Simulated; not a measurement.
Runs of the program on NbRh. Symmetry: P4/mmm, No. 123, tetragonal system. The conventional cell has a = 2.842 Å, b = 2.842 Å, c = 3.809 Å, α = 90.00°, β = 90.00°, γ = 90.00°. Rh (site symmetry 4/mmm) is surrounded by 8 Nb at 2.77 Å and 4 Rh at 2.84 Å. Nb (site symmetry 4/mmm) is surrounded by 8 Rh at 2.77 Å and 4 Nb at 2.84 Å.

| level | cutoff (eV) | gap on the mesh (eV) | pressure (GPa) |
| --- | --- | --- | --- |
| PBEsol | 420 | none | (a) |
| LDA | 420 | none | -4.7 |
| HSE06 | 420 | none | 1.1 |
| r2SCAN0 | 500 | none | -0.6 |
| PBE0 | 420 | none | (b) |

Alike in all rows: task projected density of states; potentials or basis built-in PAW; no spin polarisation; cell as given; k mesh 5 × 5 × 4; smearing fermi-dirac 0.05 eV; the mesh is coarse, so values aren't converged.

Estimate the missing entries.

(a) 0.2; (b) 1.3.

Caveats: all runs use coarse meshes; the PAW data sets come from PBE, with cores solved anew for the run's functional, which leaves a small shift of forces and pressure; the density of states is complete only up to the lowest level of the last band computed; the thresholds are loose for stress (some runs).

A k mesh can miss the band edges, and the runs leave out spin-orbit coupling on Nb, Rh.

A gap of «none» marks a metal or a gap under the smearing width.

Cost: 5 timed runs behind this (inputs of 2 atoms) needed 1.3 to 19 s of wall time each (median 13 s), on 2 threads of Arm Neoverse V1. Launch command: `dft run input.yaml --threads 2 --pin off --max-ram 5632MiB --backend cpu --events-out ev --progress --plain --runs-dir out`. The hosts were shared, so the times are rough. The program was a development build.
